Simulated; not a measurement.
# Ti2Cd: levels along high-symmetry lines

```
Ti Cd
1.0
    -1.42388    1.42388    6.73752
     1.42388   -1.42388    6.73752
     1.42388    1.42388   -6.73752
Ti Cd
2 1
Direct
  0.67739 0.67739 0.00000
  0.32261 0.32261 0.00000
  0.00000 0.00000 0.00000
```

Atoms are numbered in the order listed.

Structure from Materials Project entry mp-30501 (possibly hypothetical), not relaxed further.

Method: DFT, PBE, all-electron LAPW, scalar-relativistic.

The runs use a Γ-centred 16×16×16 k mesh, Fermi–Dirac smearing of 0.05 eV, basis error target 1 meV/atom, no spin polarisation.

Points in fractions of the reciprocal vectors of this cell: Γ (0, 0, 0), X (0, 0, 0.5), P (0.25, 0.25, 0.25), N (0, 0.5, 0), M (0.5, 0.5, -0.5), S (0.261, 0.739, -0.261), S0 (-0.261, 0.261, 0.261). The path joins them by straight lines in the order Γ–X–P–N–Γ–M–S–S0–Γ; legs that retrace an earlier one aren't tabulated. Energies are in eV from the Fermi level.

Problem. Is there a gap?

Solution. none: bands cross the Fermi level, a metal.

Problem. List the levels between -20 and 1 eV at the symmetry points.

Solution. 
Γ: -9.72, -9.29, -8.26 (×2), -7.98, -7.62, -3.64, -3.28, -1.49, -0.81, 0.02
X: -9.55, -8.97 (×2), -8.26, -7.49, -2.20, -2.10, -1.43, -1.03, 0.03
P: -9.55, -8.97 (×2), -8.26, -7.49, -2.20, -2.10, -1.27 (×2), 0.60 (×2)
N: -9.34, -9.16, -8.52, -8.26, -8.18, -2.88, -2.63, -1.68, -1.41, -0.54, 0.29, 0.34
M: -9.72, -9.30, -8.26 (×2), -7.98, -7.23, -5.37, -2.09, -1.47, -0.01, 0.01
S: -9.34, -9.16, -8.52, -8.27, -8.19, -3.16, -2.20, -1.94, -1.02, -0.95, 0.25, 0.38
S0: -9.34, -9.16, -8.52, -8.27, -8.19, -3.16, -2.20, -1.94, -1.02, -0.95, 0.25, 0.38

The run behind this (3 atoms in its input) took 2.1 min on one thread (processor not recorded). The program was a development build.
